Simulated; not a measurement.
The system is NiPt.

```
Pt Ni
1.0
     2.70994    0.00000    0.00000
     0.00000    2.70994    0.00000
     0.00000    0.00000    3.57832
Pt Ni
1 1
Direct
  0.00000 0.00000 0.00000
  0.50000 0.50000 0.50000
```

The cell comes from a database or a generator and needn't be the stable form of this composition.

```yaml
Program: an electronic-structure code
Task: relaxation of cell and atoms
Functional: PBEsol
Dispersion: D4
Potentials_or_basis: built-in PAW
Cutoff: "420 eV (not typed: the program's choice for these potentials)"
k_mesh: 10 × 10 × 8
Occupations: fermi-dirac, width 0.05 eV
Spin: collinear spin, ferromagnetic start
Starting_moments: "[0.0, 1.0] μB"
```

At the start: volume 13.14 Å³/atom.

Task: Where does the relaxation end?

Result: It ends after 6 steps and the volume is 12.65 Å³/atom (-3.7 %); space group P4/mmm (No. 123, to 0.05 Å); moment 1.04 μB per cell.

Step by step:
```tsv
step	energy change (eV)	largest force (eV/Å)	volume (Å³)
1	0.0000	0.0000	26.28
2	-0.0253	0.0000	25.00
3	-0.0287	0.0000	25.33
4	-0.0288	0.0000	25.31
5	-0.0288	0.0000	25.30
6	-0.0284	0.0000	25.30
```

Final structure:
```
CELL_PARAMETERS angstrom
2.67717 0.00000 0.00000
0.00000 2.67717 0.00000
0.00000 0.00000 3.52991
ATOMIC_POSITIONS crystal
Pt 0.00000 0.00000 0.00000
Ni 0.50000 0.50000 0.50000
```

Caveat: the plane-wave basis is chosen anew once the cell has moved, so the energies of steps on either side of that aren't comparable; pairwise dispersion overbinds metals, which lowers pressure and volume; the PAW data sets come from PBE, with cores solved anew for the run's functional, which leaves a small shift of forces and pressure.

Time and hardware: the PBEsol+D4 cell relaxation behind this (2 atoms in its input) took 76 s (wall time) on 2 threads of Intel Xeon at 2.5 GHz (Skylake/Cascade Lake), with a peak memory of 0.45 GiB. Launch command: `dft run input.yaml --threads 2 --pin off --max-ram 5632MiB --backend cpu --events-out ev --progress --plain --runs-dir out`. The host was shared, and the program was a development build.
